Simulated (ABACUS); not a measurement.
Crystal: NiO2.

```
Ni O
1.0
     1.40213    0.80952    6.97429
    -1.40213    0.80952    6.97429
     0.00000   -1.61904    6.97429
Ni O
1 2
Direct
  0.00000 0.00000 0.00000
  0.37879 0.37879 0.37879
  0.62121 0.62121 0.62121
```

The cell comes from a database or a generator and needn't be the stable form of this composition.

```yaml
Program: ABACUS 3.10.1
Task: single point
Functional: PBE
Potentials_or_basis: PseudoDojo NC SR 0.4.1 PBE standard
Cutoff: 1361 eV
Density_cutoff: 5442 eV
Basis: DZP LCAO (the cutoffs set its grid)
k_mesh: 11 × 11 × 11
Occupations: fermi-dirac, width 0.05 eV
Spin: collinear spin, ferromagnetic start
Starting_moments: "[1.0, 0.0, 0.0] μB"
```

On this cell: pressure 2.3 GPa; largest force 0.187 eV/Å; net moment 0.00 μB per cell; band gap on the k mesh 1.23 eV, indirect (least direct gap 1.50 eV).

The same run follows on a disturbed copy (atoms moved at random, drawn with an rms of 0.05 Å):

```
CELL_PARAMETERS angstrom
1.40213 0.80952 6.97429
-1.40213 0.80952 6.97429
0.00000 -1.61904 6.97429
ATOMIC_POSITIONS crystal
Ni 0.99275 0.01560 0.99913
O 0.39311 0.37454 0.36682
O 0.61628 0.61264 0.62992
```

Task: What does the disturbed cell give?

Result: The energy moves by +43.3 meV/atom; pressure 2.2 GPa; largest force 2.726 eV/Å; net moment 0.00 μB per cell; band gap on the k mesh 1.09 eV, indirect (least direct gap 1.30 eV).

Forces on the atoms (eV/Å):
```
Ni   1.284  0.011 -2.404
O   -0.918 -0.367  1.336
O   -0.366  0.356  1.068
```

Stress tensor (GPa, compression positive):
```
 4.13  0.92 -1.46
 0.92  2.33 -2.34
-1.46 -2.34  0.22
```

Caveats: the atomic orbitals were generated for these runs and aren't a published set; an odd mesh through Γ misses points on the zone boundary, where band edges often lie; the basis of atomic orbitals isn't converged, which shifts pressures, moduli and gaps.

Timing: of two timed runs behind this (PBE single point; inputs of 3 atoms), the shorter took 69 s of wall time and the longer 1.8 min, on 4 MPI ranks of Intel Xeon Platinum 8581C (Emerald Rapids). Launch command: `OMP_NUM_THREADS=1 mpirun -np 4 abacus > log`. The hosts were shared, so the times are rough.
